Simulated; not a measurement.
InTe: pressure against volume per atom

Periodic Kohn-Sham DFT of a crystal at fixed atoms; pressure and stress are positive in compression; the energy is the free energy less that of spherical unpolarised free atoms; site moments are those in the method's own spheres, positive along +z. The results are calculated, by an electronic-structure code.

Cell of the first row (space group Fm-3m, No. 225):
```
cell vectors (Å)
   0.0000     2.8266     2.8266
   2.8266     0.0000     2.8266
   2.8266     2.8266     0.0000
atoms (fractions of the cell vectors)
In  0.00000  0.00000  0.00000
Te  0.50000  0.50000  0.50000
```

Settings of every row: method frozen-core PAW; functional PBE; relativity scalar; k mesh 12x12x12; filling fermi-dirac; smearing width 0.03 eV; wave cutoff 420 eV; paw set soft_2.

Atom start moment: 0 on all atoms.

Limits: all rows lie far from zero pressure; no spin-orbit coupling on heavy atoms.

| row | volume per atom (Å³) | pressure (GPa) |
| --- | --- | --- |
| 1 | 22.584 | 27.937 |
| 2 | 23.532 | ? |
| 3 | 24.013 | 19.386 |
| 4 | 24.493 | 17.07 |
| 5 | 25.453 | 12.981 |

Question: what pressure should row 2 give?

Worked fit of pressure. Take u = (V_r/V)^(2/3) − 1 with V_r = 24.253 Å³ an atom, which is twice the finite (Eulerian) strain; such expansions in the strain, on which the Birch-Murnaghan equation of state is built, carry the rest volume and the bulk modulus. The shown rows have u = 0.04868, 0.00665, -0.00654, -0.03168. Least squares give pressure = 18.1975 + 178.51 × u + 442.07 × u² GPa; a straight line predicts inner rows, each left out in turn, worse (root mean square 0.45 against 0.041 GPa). The rows lie off it by 0.002, -0.018, 0.021, -0.005 (root mean square 0.014 GPa). The withheld row has u = 0.02032, so the fit gives 18.1975 + 178.51 × (0.02032) + 442.07 × (0.02032)² = 22.007 GPa.

The calculation gave 21.961 GPa. The fit lies 0.046 GPa (0.31 % of the column's range) above it; its largest miss of a shown row is 0.021 GPa.

Run times: 5 timed runs behind this (inputs of 2 atoms) needed 4.7 to 16 s of wall time each (median 4.8 s), on one thread (processor not recorded). The program was a development build.
